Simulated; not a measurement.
The system is YbSe.

```
Yb Se
1.0
     0.00000    2.93350    2.93350
     2.93350    0.00000    2.93350
     2.93350    2.93350    0.00000
Yb Se
1 1
Direct
  0.00000 0.00000 0.00000
  0.50000 0.50000 0.50000
```

```yaml
Program: an electronic-structure code
Task: single point
Functional: PBE
Potentials_or_basis: built-in PAW
Cutoff: "420 eV (not typed: the program's choice for these potentials)"
k_mesh: 8 × 8 × 8
Occupations: fermi-dirac, width 0.05 eV
Spin: collinear spin, ferromagnetic start
Starting_moments: "[1.0, 0.0] μB"
```

On this cell: pressure -0.3 GPa; largest force zero by symmetry; net moment 0.00 μB per cell; band gap on the k mesh none (metal or under the smearing width).

The same run follows on a disturbed copy (atoms moved at random, drawn with an rms of 0.05 Å):

```
CELL_PARAMETERS angstrom
0.00000 2.93350 2.93350
2.93350 0.00000 2.93350
2.93350 2.93350 0.00000
ATOMIC_POSITIONS crystal
Yb 0.99685 0.99870 0.00634
Se 0.49521 0.50992 0.50002
```

**Question.** What does the disturbed cell give?

**Answer.** The energy (extrapolated to zero smearing) moves by +1.5 meV/atom; pressure -0.2 GPa; largest force 0.152 eV/Å; net moment 0.00 μB per cell; band gap on the k mesh none (metal or under the smearing width).

Forces in eV/Å, atoms in the order of the input:
```
Yb   0.055 -0.090  0.109
Se  -0.055  0.090 -0.109
```

Caveats: spin-orbit coupling is left out, which moves the levels of the heavy elements; without U or exact exchange the f levels are misplaced, which can close gaps and shift moments and volumes; the starting moments weren't kept.

Time and hardware: of two timed runs behind this (PBE single point; inputs of 2 atoms), the shorter needed 3.5 s of wall time and the longer 71 s, on 2 threads of Arm Neoverse V2. Launch command: `dft run input.yaml --threads 2 --pin off --max-ram 5120MiB --backend cpu --events-out ev --progress --plain --runs-dir out`. The hosts were shared, and the program was a development build.
